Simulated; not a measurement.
Where the states of NbN lie

```cif
data_structure
_symmetry_space_group_name_H-M 'P6_3/mmc'
_symmetry_Int_Tables_number 194
_cell_length_a 2.9670
_cell_length_b 2.9670
_cell_length_c 5.5380
_cell_angle_alpha 90.000
_cell_angle_beta 90.000
_cell_angle_gamma 120.000
_cell_volume 42.22
loop_
_atom_site_label
_atom_site_type_symbol
_atom_site_symmetry_multiplicity
_atom_site_Wyckoff_symbol
_atom_site_fract_x
_atom_site_fract_y
_atom_site_fract_z
_atom_site_occupancy
Nb1 Nb 2 c 0.33333 0.66667 0.25000 1
N1 N 2 a 0.00000 0.00000 0.00000 1
```

The runs use the primitive cell with vectors (2.967, 0.000, 0.000), (-1.484, 2.569, 0.000), (0.000, 0.000, 5.538) Å, to which the k mesh refers.

The structure is hexagonal, space group P6_3/mmc (No. 194). The conventional cell has a = 2.967 Å, b = 2.967 Å, c = 5.538 Å, α = 90.00°, β = 90.00°, γ = 120.00°. Nb (site symmetry -6m2) is surrounded by 6 N at 2.20 Å. N (site symmetry -3m) has 6 Nb at 2.20 Å as nearest neighbours.

The cell comes from COD entry 1539168, which wasn't checked; take it as a given geometry.

All numbers below come from DFT, LDA, all-electron LAPW, scalar-relativistic.

The runs use a Γ-centred 13×13×6 k mesh, Fermi–Dirac smearing of 0.03 eV, basis error target 0.5 meV/atom, no spin polarisation.

Q: Which of the resolved shells contributes most within 0.3 eV of the Fermi level?

A: Nb 4d, with 83 % of all states there; N 2p follows with 12 %.

Q: Where is the centre of the filled Nb 4d states between -14 eV and the top of the filled states?

A: -4.01 eV from the Fermi level.

Q: Tabulate the density of states.

A: States per eV and cell, averaged over 0.6 eV, from -8.8 to 2.4 eV, with energies (bin centres) from the Fermi level; empty bins are left out. The partial columns, the largest 4 alone, are projections on Löwdin-orthogonalised atomic shells (those that the program's projection atoms carry: the occupied ones and, for some elements, an empty d or f shell; other empty shells have no column), summed over atoms of an element. Weights on diffuse s and p shells depend on that basis and aren't pure angular character.
```csv
E (eV),total,Nb 4d,N 2p,Nb 5s,N 2s
-8.6,0.16,0.06,0.08,0.01,0.00
-8.0,1.30,0.46,0.69,0.08,0.01
-7.4,2.40,0.86,1.34,0.10,0.04
-6.8,3.95,1.36,2.31,0.11,0.04
-6.2,3.04,1.08,1.80,0.08,0.02
-5.6,2.17,0.74,1.32,0.04,0.01
-5.0,3.83,1.16,2.53,0.03,0.02
-4.4,2.50,0.71,1.70,0.01,0.02
-3.8,0.61,0.13,0.45,0.00,0.00
-3.2,0.48,0.29,0.17,0.01,0.00
-2.6,1.03,0.77,0.22,0.02,0.01
-2.0,1.20,0.92,0.24,0.02,0.01
-1.4,1.69,1.35,0.27,0.03,0.00
-0.8,1.37,1.11,0.19,0.03,0.00
-0.2,1.08,0.89,0.13,0.02,0.00
0.4,0.59,0.53,0.05,0.01,0.00
1.0,1.46,1.24,0.15,0.02,0.03
1.6,3.22,2.50,0.46,0.06,0.12
2.2,3.75,3.06,0.37,0.05,0.19
```

Time and hardware: the run behind this (4 atoms in its input) took 1.9 min (wall time) on one thread of Arm Neoverse V1, with a peak memory of 0.68 GiB. Launch command: `dft run input.yaml --threads 1 --pin off --max-ram 4096MiB --backend cpu --events-out ev --progress --plain --runs-dir out`. The host was shared, so the time is rough. The program was a development build.
